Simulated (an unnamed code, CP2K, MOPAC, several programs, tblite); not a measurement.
**Many methods on one cell: Ca3AsCl3 (Pm-3m)**

Ca3AsCl3 (Pm-3m) from a database structure, relaxed with r2SCAN in the unnamed code, was computed with several methods. The symmetry is Pm-3m (No. 221, cubic); a = 5.745 Å in the conventional setting, 27.08 Å³ an atom. Ca has 2 As at 2.87 Å and 4 Cl at 2.87 Å; As has 6 Ca at 2.87 Å; Cl has 4 Ca at 2.87 Å. Calculated for a static, non-magnetic cell.

```cif
data_structure
_symmetry_space_group_name_H-M 'P 1'
_symmetry_Int_Tables_number 1
_cell_length_a 5.7446
_cell_length_b 5.7446
_cell_length_c 5.7446
_cell_angle_alpha 90.000
_cell_angle_beta 90.000
_cell_angle_gamma 90.000
_cell_volume 189.57
loop_
_atom_site_label
_atom_site_type_symbol
_atom_site_fract_x
_atom_site_fract_y
_atom_site_fract_z
_atom_site_occupancy
Ca1 Ca 0.50000 0.00000 0.00000 1
Ca2 Ca 0.00000 0.50000 0.00000 1
Ca3 Ca 0.00000 0.00000 0.50000 1
As1 As 0.00000 0.00000 0.00000 1
Cl1 Cl 0.50000 0.00000 0.50000 1
Cl2 Cl 0.50000 0.50000 0.00000 1
Cl3 Cl 0.00000 0.50000 0.50000 1
```

Gaps and times are for a single point on this cell; volume and bulk modulus come from each method's own relaxation or energy curve at fixed shape. Times are rough, from shared hosts (Arm Neoverse V2), and each method has its own mesh and cell size. A dagger marks a closed or tiny gap in a crystal that DFT finds insulating: a failure of the method or a wrong SCF state. PM6 (MOPAC), PM7 (MOPAC), GFN1-xTB (tblite), GFN2-xTB (tblite) treat a cluster of cells at its zone centre, which samples few k points: where these miss a band edge, the gap comes out too large for that reason alone. Gaps from k meshes are read at a limited set of points (mesh, symmetry points, PBE's band edges), so each method's own least gap may be somewhat smaller. xTB and the PM methods were fitted mostly to molecules, and can miss a solid's gap by electronvolts. Minimal bases can be far off for gaps. d marks a direct gap, i an indirect one (no mark: not told apart), a dash a value that wasn't computed or didn't pass its checks.

| method | kind | gap (eV) | own volume (Å³/atom) | bulk modulus (GPa) | atoms computed | processor time |
| --- | --- | --- | --- | --- | --- | --- |
| light PBE (260 eV, its own mesh) | light plane-wave | 1.78 d | – | – | 7 | 2 s |
| GFN1-xTB (tblite) | tight binding | 0.00† | – | – | 56 | – |
| PM6 (MOPAC) | semi-empirical | 3.81 | – | – | 56 | – |
| GFN2-xTB (tblite) | tight binding | 1.82 | – | – | 56 | – |
| PBE | semilocal | 1.81 d | 27.57 | 38 | 7 | 7 s |
| PBE/SZV (CP2K) | small basis | 1.88 d | – | – | 7 | – |
| r2SCAN | semilocal | 2.18 d | 27.08 | 41 | 7 | 17 s |
| PBE/DZVP (CP2K) | small basis | 1.88 d | 28.02 | 37 | 7 | – |
| PM7 (MOPAC) | semi-empirical | 3.48 | – | – | 56 | – |

Against r2SCAN (2.18 eV) and with closed or daggered gaps left aside, the nearest gap at the points sampled is that of PBE/DZVP (CP2K) (-0.29 eV) and the farthest that of PM6 (MOPAC) (+1.63 eV). r2SCAN is only a yardstick of convenience: semilocal gaps usually lie below measured ones, which GLLB-SC and hybrids aim to mend.

Volumes against r2SCAN's: PBE +1.8 %, PBE/DZVP (CP2K) +3.5 %.

Runs without a result: GLLB-SC (GPAW) (single point).

The runs are scalar-relativistic, without spin-orbit coupling.
